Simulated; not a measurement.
Starting structure of a cell relaxation (symmetry kept):

Space group C2/m (No. 12). a = 9.368 Å, b = 3.396 Å, c = 7.799 Å, α = 90.00°, β = 119.42°, γ = 90.00°
| atom | site | symmetry | x | y | z |
| --- | --- | --- | --- | --- | --- |
| Nb | 4i | m | 0.6574 | 0.5000 | 0.1965 |
| As | 4i | m | 0.9059 | 0.5000 | 0.1084 |
| As | 4i | m | 0.8600 | 0.0000 | 0.4720 |

These are results of DFT PBEsol, scalar-relativistic, plane waves, PAW, not measurements.

Plane waves to 420 eV, a k mesh through Γ of 12×12×6 on the computed 6-atom cell and Gaussian smearing (0.10 eV); no spin polarisation.

Task: What does it relax to?

Result: The volume goes down by 0.30 Å³/atom to 17.71 Å³/atom, and the energy falls by 2.9 meV/atom. Final structure:
```xyz
6
Lattice="4.6666 -1.6807 0.0011 4.6666 1.6807 0.0011 -3.8152 0.0000 6.7721" Properties=species:S:1:pos:R:3 pbc="T T T"
Nb    0.7174    0.0000    1.3251
Nb    4.8006    0.0000    5.4492
As    3.3688    0.0000    0.7337
As    2.1492    0.0000    6.0405
As    6.2158    0.0000    3.1963
As   -0.6978    0.0000    3.5780
```